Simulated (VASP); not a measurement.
# TiSi (Amm2) in VASP: notebook

One crystal, TiSi, is run at these levels: LDA; tasks: single point.

All numbers are computed with VASP 6.6.1; they aren't measurements. Logs are shortened: lines on timing, memory, paths and dates and some standing lists are left out, and cuts for length are marked.

**1. Starting point**

The structure is orthorhombic, space group Amm2 (No. 38). Conventional cell: a = 3.799 Å, b = 3.613 Å, c = 4.279 Å, α = 90.00°, β = 90.00°, γ = 90.00°. Around Ti (site symmetry mm2) lie 8 Si at 2.62 to 2.90 Å and 4 Ti at 2.80 Å. Si (site symmetry mm2) is surrounded by 8 Ti at 2.62 to 2.90 Å and 4 Si at 2.80 Å.

The cell comes from a database or a generator and needn't be the stable form of this composition.

**2. Single point, LDA**

File INCAR:

```
  ADDGRID = False
  ALGO = Normal
  EDIFF = 1E-6
  ENCUT = 350
  GGA = CA
  ISIF = 2
  ISMEAR = 0
  LASPH = True
  LCHARG = False
  LREAL = False
  LWAVE = False
  NELM = 100
  PREC = Accurate
  SIGMA = 0.05
```

File KPOINTS:

```
k-points
0
Gamma
  5 7 7
```

File POSCAR:

```
TiSi
1.0
    3.7989490000      0.0000000000      0.0000000000
    0.0000000000      1.8066970000      2.1394810000
    0.0000000000     -1.8066970000      2.1394810000
Ti Si
1 1
Direct
    0.0000000000      0.0448360000      0.0448360000
    0.5000000000      0.5566640000      0.5566640000
```

Potentials or basis: VASP PAW LDA potentials, release 64 (Ti_sv, Si).

Command:

```bash
cat potpaw_LDA.64/Ti_sv/POTCAR potpaw_LDA.64/Si/POTCAR > POTCAR
mpirun -np 1 vasp_std > vasp.out
```

OUTCAR:

```text
EDIFF = 1E-6
   ENCUT = 350
   GGA = CA
   ISIF = 2
   ISMEAR = 0
   LASPH = True
   LREAL = False
   NELM = 100
   PREC = Accurate

 Found     48 irreducible k-points:

 Following reciprocal coordinates:
            Coordinates               Weight
  0.000000  0.000000  0.000000      1.000000
  0.200000  0.000000  0.000000      2.000000
  0.400000  0.000000  0.000000      2.000000
  0.000000  0.142857  0.000000      4.000000
  0.200000  0.142857  0.000000      8.000000
  0.400000  0.142857  0.000000      8.000000
   k-points           NKPTS =     48   k-points in BZ     NKDIM =     48   number of bands    NBANDS=     12
   number of dos      NEDOS =    301   number of ions     NIONS =      2
   total plane-waves  NPLWV =   7776
   dimension x,y,z NGX =    24 NGY =   18 NGZ =   18
   dimension x,y,z NGXF=    48 NGYF=   36 NGZF=   36
   ions per type =               1   1
   NGX,Y,Z   is equivalent  to a cutoff of  10.50, 10.69, 10.69 a.u.
   NGXF,Y,Z  is equivalent  to a cutoff of  21.01, 21.37, 21.37 a.u.
 SYSTEM =  unknown system
   PREC   = accura    normal or accurate (medium, high low for compatibility)
   ISTART =      0    job   : 0-new  1-cont  2-samecut
   ICHARG =      2    charge: 1-file 2-atom 10-const
   ISPIN  =      1    spin polarized calculation?
   LNONCOLLINEAR =      F non collinear calculations
   LSORBIT =      F    spin-orbit coupling
   LASPH  =      T    aspherical Exc in radial PAW
   ENCUT  =  350.0 eV  25.72 Ry    5.07 a.u.   5.80  4.27  4.27*2*pi/ulx,y,z
   NELM   =    100;   NELMIN=  2; NELMDL= -5     # of ELM steps
   EDIFF  = 0.1E-05   stopping-criterion for ELM
[... 8 lines left out ...]
   TEBEG  =    0.0;   TEEND  =   0.0 temperature during run
   PSTRESS=    0.0 pullay stress
   NELECT =      16.0000    total number of electrons
   NUPDOWN=      -1.0000    fix difference up-down
   EMIN   =  10.00;   EMAX   =-10.00  energy-range for DOS
   EFERMI =   0.00;   METHOD = LEGACY
   ISMEAR =     0;   SIGMA  =   0.05  broadening in eV -4-tet -1-fermi 0-gaus
   EFERMI_NEDOS =   21; number of points for ismear=-14 and -15
   IALGO  =     38    algorithm
   IMIX   =      4    mixing-type and parameters
     AMIX     =   0.40;   BMIX     =  1.00
     AMIX_MAG =   1.60;   BMIX_MAG =  1.00
  volume/ion in A,a.u.               =      14.68        99.10
  Fermi-wavevector in a.u.,A,eV,Ry     =   1.337065  2.526686 24.323706  1.787742
  Thomas-Fermi vector in A             =   2.465642
   LORBIT       =      0    0 simple, 1 ext, 2 COOP (PROOUT), +10 PAW based schemes
   GGA     = CA    functional components
   LHFCALC =     F    Hartree Fock is set to
   AEXX    =    0.0000 exact exchange contribution
   IVDW    =     0    specifies the selected vdW correction
   LEPSILON=     F    determine dielectric tensor
   LRPA    =     F    only Hartree local field effects (RPA)
 non-spin polarized calculation
 Gauss-broadening in eV      SIGMA  =   0.05
  energy-cutoff  :      350.00
  volume of cell :       29.37
 maximum number of plane-waves:       447
 NGX is ok and might be reduce to    24
   NGX = 11   NGY =  9   NGZ =  9

 number of electron      16.0000014 magnetization

 Free energy of the ion-electron system (eV)
  ---------------------------------------------------
  ext. energy  EPLUGINS =         0.00000000
  ---------------------------------------------------
  free energy    TOTEN  =       -15.71233545 eV

  energy without entropy =      -15.71156960  energy(sigma->0) =      -15.71195252

 E-fermi :   9.9246     XC(G=0): -11.9086

 val. band max:        9.8505125228   @ k =   0.0000  -0.4286   0.4286
 cond. band min:       9.9392363833   @ k =   0.4000  -0.1429   0.1429
 fundamental gap:      0.0887238604
 Fermi energy:         9.9246025014

 k-point     1 :       0.0000    0.0000    0.0000
  band No.  band energies     occupation
      1     -46.0574      2.00000
      2     -22.8711      2.00000
      3     -22.4431      2.00000
      4     -22.3598      2.00000
      5      -1.6700      2.00000
      6       7.5755      2.00000
      7       8.3675      2.00000
      8       8.8610      2.00000
      9      11.5377      0.00000
     10      12.2130      0.00000
     11      12.6848      0.00000
     12      15.0085      0.00000

 k-point     2 :       0.2000    0.0000    0.0000
  band No.  band energies     occupation
      1     -46.0566      2.00000
      2     -22.8864      2.00000
      3     -22.4426      2.00000
      4     -22.3594      2.00000
      5      -1.3058      2.00000
      6       5.7587      2.00000
      7       8.9579      2.00000
      8       9.5699      2.00000
      9      11.0704      0.00000
     10      11.9646      0.00000
     11      12.7146      0.00000
     12      16.0107      0.00000

 k-point     3 :       0.4000    0.0000    0.0000
  band No.  band energies     occupation
      1     -46.0556      2.00000
      2     -22.9116      2.00000
      3     -22.4414      2.00000
      4     -22.3584      2.00000
      5      -0.5118      2.00000
      6       3.8999      2.00000
      7       9.1271      2.00000
      8      10.3847      0.00000
      9      10.5415      0.00000
     10      11.6411      0.00000
     11      12.7654      0.00000
     12      17.1055      0.00000

 k-point     4 :       0.0000    0.1429    0.0000
  band No.  band energies     occupation
      1     -46.0439      2.00000
      2     -22.8575      2.00000
      3     -22.5194      2.00000
      4     -22.3840      2.00000
      5      -1.2656      2.00000
      6       7.8610      2.00000
      7       8.0782      2.00000
      8       8.7714      2.00000
      9      11.8784      0.00000
     10      12.2969      0.00000
     11      12.3429      0.00000
     12      13.2246      0.00000

 k-point     5 :       0.2000    0.1429    0.0000
  band No.  band energies     occupation
      1     -46.0433      2.00000
      2     -22.8723      2.00000
      3     -22.5184      2.00000
      4     -22.3834      2.00000
      5      -0.9270      2.00000
      6       6.0373      2.00000
      7       8.8492      2.00000
      8       9.2529      2.00000
      9      11.3569      0.00000
     10      11.8350      0.00000
     11      12.3975      0.00000
     12      14.1201      0.00000

 k-point     6 :       0.4000    0.1429    0.0000
  band No.  band energies     occupation
      1     -46.0424      2.00000
      2     -22.8962      2.00000
      3     -22.5167      2.00000
      4     -22.3825      2.00000
      5      -0.2060      2.00000
      6       4.3191      2.00000
      7       9.2100      2.00000
      8       9.7185      2.00000
      9      10.7440      0.00000
     10      11.3760      0.00000
     11      12.4689      0.00000
     12      15.1559      0.00000

 [... further k-points ...]
[... 5 lines left out ...]
  --------------------------------------------------------------------------------------
  -------------------------------------------------------------------------------------
  Total       -1.4464004     -1.1820471     -1.9894918      0.0000000      0.0000000      0.0000000
  in kB      -78.9063416    -64.4849187   -108.5339301      0.0000000      0.0000000      0.0000000
  external PRESSURE =     -83.9750635 kB  Pullay stress =       0.0000000 kB

 VOLUME and BASIS-vectors are now :
 -----------------------------------------------------------------------------
  energy-cutoff  :      350.00
  volume of cell :       29.37
      direct lattice vectors                 reciprocal lattice vectors
     3.798949000  0.000000000  0.000000000     0.263230699  0.000000000  0.000000000
     0.000000000  1.806697000  2.139481000     0.000000000  0.276748121  0.233701538
     0.000000000 -1.806697000  2.139481000     0.000000000 -0.276748121  0.233701538

 POSITION                                       TOTAL-FORCE (eV/Angst)
 -----------------------------------------------------------------------------------
      0.00000      0.00000      0.19185         0.000000      0.000000      0.037805
      1.89947      0.00000      2.38194         0.000000      0.000000     -0.037805
 -----------------------------------------------------------------------------------
    total drift:                                0.000000     -0.000000     -0.000132

  FREE ENERGIE OF THE ION-ELECTRON SYSTEM (eV)
  ---------------------------------------------------
  free  energy   TOTEN  =       -15.7123354483 eV

  energy  without entropy=      -15.7115695986  energy(sigma->0) =      -15.71195252
```

It took 8 s on 1 thread of AMD EPYC 7R43 (Zen 3), shared host; peak memory 0.08 GiB.

These settings aren't checked as converged: the numbers below hold their error.

What came out:

```yaml
Free_energy: -15.7123 eV
Pressure: -8.4 GPa
Largest_force: 0.038 eV/Å
Band_gap_on_the_k_mesh: none (metal or under the smearing width)
```

**3. Single point, LDA**

Changes to INCAR since step 2:

```diff
@@ -3,3 +3,3 @@
   EDIFF = 1E-6
-  ENCUT = 350
+  ENCUT = 400
   GGA = CA
```

KPOINTS is that of step 2.

POSCAR is that of step 2.

Potentials or basis: VASP PAW LDA potentials, release 64 (Ti_sv, Si).

Command:

```bash
cat potpaw_LDA.64/Ti_sv/POTCAR potpaw_LDA.64/Si/POTCAR > POTCAR
mpirun -np 1 vasp_std > vasp.out
```

Wall time 9.1 s (1 thread of AMD EPYC 7R43 (Zen 3), shared host); peak memory 0.09 GiB.

These settings aren't checked as converged: the numbers below hold their error.

Results:

| Item | Value |
| --- | --- |
| Free energy | -15.7166 eV |
| Pressure | -8.4 GPa |
| Largest force | 0.038 eV/Å |
| Band gap on the k mesh | none (metal or under the smearing width) |

**4. Single point, LDA**

Changes to INCAR since step 3:

```diff
@@ -3,3 +3,3 @@
   EDIFF = 1E-6
-  ENCUT = 400
+  ENCUT = 300
   GGA = CA
```

File KPOINTS:

```
k-points
0
Gamma
  6 8 8
```

POSCAR is that of step 3.

Command:

```bash
cat potpaw_LDA.64/Ti_sv/POTCAR potpaw_LDA.64/Si/POTCAR > POTCAR
mpirun -np 1 vasp_std > vasp.out
```

Wall time 10 s (1 thread of AMD EPYC 7R43 (Zen 3), shared host); peak memory 0.09 GiB.

These settings aren't checked as converged: the numbers below hold their error.

Results:

* Free energy: -15.6997 eV
* Largest force: 0.021 eV/Å
* Band gap on the k mesh: none (metal or under the smearing width)

Caveat: the cutoff is under 1.25 times the usual one of these potentials, so pressure, stress and relaxed cells hold a basis-set (Pulay) error.

**5. Single point, LDA**

Changes to INCAR since step 4:

```diff
@@ -3,3 +3,3 @@
   EDIFF = 1E-6
-  ENCUT = 300
+  ENCUT = 350
   GGA = CA
```

KPOINTS is that of step 4.

POSCAR is that of step 4.

Potentials or basis: VASP PAW LDA potentials, release 64 (Ti_sv, Si).

Command:

```bash
cat potpaw_LDA.64/Ti_sv/POTCAR potpaw_LDA.64/Si/POTCAR > POTCAR
mpirun -np 1 vasp_std > vasp.out
```

OUTCAR:

```text
EDIFF = 1E-6
   ENCUT = 350
   GGA = CA
   ISIF = 2
   ISMEAR = 0
   LASPH = True
   LREAL = False
   NELM = 100
   PREC = Accurate

 Found     84 irreducible k-points:

 Following reciprocal coordinates:
            Coordinates               Weight
  0.000000  0.000000  0.000000      1.000000
  0.166667  0.000000  0.000000      2.000000
  0.333333  0.000000  0.000000      2.000000
  0.500000  0.000000  0.000000      1.000000
  0.000000  0.125000 -0.000000      4.000000
  0.166667  0.125000 -0.000000      8.000000
   k-points           NKPTS =     84   k-points in BZ     NKDIM =     84   number of bands    NBANDS=     12
   number of dos      NEDOS =    301   number of ions     NIONS =      2
   total plane-waves  NPLWV =   7776
   dimension x,y,z NGX =    24 NGY =   18 NGZ =   18
   dimension x,y,z NGXF=    48 NGYF=   36 NGZF=   36
   ions per type =               1   1
   NGX,Y,Z   is equivalent  to a cutoff of  10.50, 10.69, 10.69 a.u.
   NGXF,Y,Z  is equivalent  to a cutoff of  21.01, 21.37, 21.37 a.u.
 SYSTEM =  unknown system
   PREC   = accura    normal or accurate (medium, high low for compatibility)
   ISTART =      0    job   : 0-new  1-cont  2-samecut
   ICHARG =      2    charge: 1-file 2-atom 10-const
   ISPIN  =      1    spin polarized calculation?
   LNONCOLLINEAR =      F non collinear calculations
   LSORBIT =      F    spin-orbit coupling
   LASPH  =      T    aspherical Exc in radial PAW
   ENCUT  =  350.0 eV  25.72 Ry    5.07 a.u.   5.80  4.27  4.27*2*pi/ulx,y,z
   NELM   =    100;   NELMIN=  2; NELMDL= -5     # of ELM steps
   EDIFF  = 0.1E-05   stopping-criterion for ELM
[... 8 lines left out ...]
   TEBEG  =    0.0;   TEEND  =   0.0 temperature during run
   PSTRESS=    0.0 pullay stress
   NELECT =      16.0000    total number of electrons
   NUPDOWN=      -1.0000    fix difference up-down
   EMIN   =  10.00;   EMAX   =-10.00  energy-range for DOS
   EFERMI =   0.00;   METHOD = LEGACY
   ISMEAR =     0;   SIGMA  =   0.05  broadening in eV -4-tet -1-fermi 0-gaus
   EFERMI_NEDOS =   21; number of points for ismear=-14 and -15
   IALGO  =     38    algorithm
   IMIX   =      4    mixing-type and parameters
     AMIX     =   0.40;   BMIX     =  1.00
     AMIX_MAG =   1.60;   BMIX_MAG =  1.00
  volume/ion in A,a.u.               =      14.68        99.10
  Fermi-wavevector in a.u.,A,eV,Ry     =   1.337065  2.526686 24.323706  1.787742
  Thomas-Fermi vector in A             =   2.465642
   LORBIT       =      0    0 simple, 1 ext, 2 COOP (PROOUT), +10 PAW based schemes
   GGA     = CA    functional components
   LHFCALC =     F    Hartree Fock is set to
   AEXX    =    0.0000 exact exchange contribution
   IVDW    =     0    specifies the selected vdW correction
   LEPSILON=     F    determine dielectric tensor
   LRPA    =     F    only Hartree local field effects (RPA)
 non-spin polarized calculation
 Gauss-broadening in eV      SIGMA  =   0.05
  energy-cutoff  :      350.00
  volume of cell :       29.37
 maximum number of plane-waves:       452
 NGX is ok and might be reduce to    24
   NGX = 11   NGY =  9   NGZ =  9

 number of electron      16.0000014 magnetization

 Free energy of the ion-electron system (eV)
  ---------------------------------------------------
  ext. energy  EPLUGINS =         0.00000000
  ---------------------------------------------------
  free energy    TOTEN  =       -15.70338391 eV

  energy without entropy =      -15.70071241  energy(sigma->0) =      -15.70204816

 E-fermi :   9.9047     XC(G=0): -11.9096

 val. band max:        9.9035163275   @ k =   0.3333   0.2500   0.2500
 cond. band min:       9.9183526478   @ k =   0.5000   0.1250  -0.0000
 fundamental gap:      0.0148363202
 Fermi energy:         9.9046788369

 k-point     1 :       0.0000    0.0000    0.0000
  band No.  band energies     occupation
      1     -46.0954      2.00000
      2     -22.9074      2.00000
      3     -22.4859      2.00000
      4     -22.3904      2.00000
      5      -1.6618      2.00000
      6       7.5584      2.00000
      7       8.3734      2.00000
      8       8.8362      2.00000
      9      11.5063      0.00000
     10      12.1889      0.00000
     11      12.6550      0.00000
     12      15.0143      0.00000

 k-point     2 :       0.1667    0.0000    0.0000
  band No.  band energies     occupation
      1     -46.0947      2.00000
      2     -22.9183      2.00000
      3     -22.4855      2.00000
      4     -22.3900      2.00000
      5      -1.4044      2.00000
      6       6.1218      2.00000
      7       8.9054      2.00000
      8       9.3598      2.00000
      9      11.1564      0.00000
     10      12.0067      0.00000
     11      12.6763      0.00000
     12      15.7391      0.00000
[... 46 lines left out ...]
 k-point     6 :       0.1667    0.1250   -0.0000
  band No.  band energies     occupation
      1     -46.0846      2.00000
      2     -22.9076      2.00000
      3     -22.5390      2.00000
      4     -22.4145      2.00000
      5      -1.1077      2.00000
      6       6.3208      2.00000
      7       8.8454      2.00000
      8       9.1354      2.00000
      9      11.3997      0.00000
     10      11.9306      0.00000
     11      12.4149      0.00000
     12      14.1786      0.00000

 [... further k-points ...]
[... 5 lines left out ...]
  --------------------------------------------------------------------------------------
  -------------------------------------------------------------------------------------
  Total       -1.3862921     -1.2791861     -1.7976950      0.0000000      0.0000000      0.0000000
  in kB      -75.6272175    -69.7841990    -98.0707223      0.0000000      0.0000000      0.0000000
  external PRESSURE =     -81.1607129 kB  Pullay stress =       0.0000000 kB

 VOLUME and BASIS-vectors are now :
 -----------------------------------------------------------------------------
  energy-cutoff  :      350.00
  volume of cell :       29.37
      direct lattice vectors                 reciprocal lattice vectors
     3.798949000  0.000000000  0.000000000     0.263230699  0.000000000  0.000000000
     0.000000000  1.806697000  2.139481000     0.000000000  0.276748121  0.233701538
     0.000000000 -1.806697000  2.139481000     0.000000000 -0.276748121  0.233701538

 POSITION                                       TOTAL-FORCE (eV/Angst)
 -----------------------------------------------------------------------------------
      0.00000      0.00000      0.19185         0.000000      0.000000      0.020051
      1.89947      0.00000      2.38194         0.000000      0.000000     -0.020051
 -----------------------------------------------------------------------------------
    total drift:                                0.000000     -0.000000     -0.000154

  FREE ENERGIE OF THE ION-ELECTRON SYSTEM (eV)
  ---------------------------------------------------
  free  energy   TOTEN  =       -15.7033839117 eV

  energy  without entropy=      -15.7007124088  energy(sigma->0) =      -15.70204816
```

OSZICAR:

```text
N       E                     dE             d eps       ncg     rms          rms(c)
DAV:   1     0.779138592586E+02    0.77914E+02   -0.61446E+03  2020   0.112E+03
DAV:   2    -0.112505790357E+02   -0.89164E+02   -0.85474E+02  2068   0.302E+02
DAV:   3    -0.171312626328E+02   -0.58807E+01   -0.56566E+01  3248   0.703E+01
DAV:   4    -0.173029666432E+02   -0.17170E+00   -0.17122E+00  2408   0.114E+01
DAV:   5    -0.173123403699E+02   -0.93737E-02   -0.93716E-02  3116   0.235E+00    0.111E+01
DAV:   6    -0.159379700117E+02    0.13744E+01   -0.10313E+01  2560   0.375E+01    0.393E+00
DAV:   7    -0.157289060129E+02    0.20906E+00   -0.12389E+00  2436   0.129E+01    0.269E+00
DAV:   8    -0.157063609961E+02    0.22545E-01   -0.15899E-01  2252   0.413E+00    0.589E-01
DAV:   9    -0.157032372507E+02    0.31237E-02   -0.19486E-02  2328   0.187E+00    0.298E-01
DAV:  10    -0.157033753921E+02   -0.13814E-03   -0.12357E-03  2788   0.347E-01    0.983E-02
DAV:  11    -0.157033838687E+02   -0.84766E-05   -0.84191E-05  2556   0.819E-02    0.325E-02
DAV:  12    -0.157033839117E+02   -0.43019E-07   -0.95698E-06  2688   0.345E-02
   1 F= -.15703384E+02 E0= -.15702048E+02  d E =-.267150E-02
```

It took 13 s on 1 thread of AMD EPYC 7R43 (Zen 3), shared host; peak memory 0.09 GiB.

The run converged, but some of its settings lie outside the range that counts as converged, so its numbers aren't taken as properties of the crystal.

Results:

| Item | Value |
| --- | --- |
| Free energy | -15.7034 eV |
| Pressure | -8.1 GPa |
| Largest force | 0.020 eV/Å |
| Band gap on the k mesh | none (metal or under the smearing width) |

**6. The reference run**

An earlier run on the cell as given: functional PBEsol; potentials or basis VASP PAW PBE potentials, release 64 (Ti_sv, Si); cutoff 520 eV; k mesh 7 × 10 × 10; occupations fermi-dirac, width 0.05 eV; no spin polarisation.

* Pressure: -4.4 GPa
* Largest force: 0.042 eV/Å
* Band gap on the k mesh: none (metal or under the smearing width)
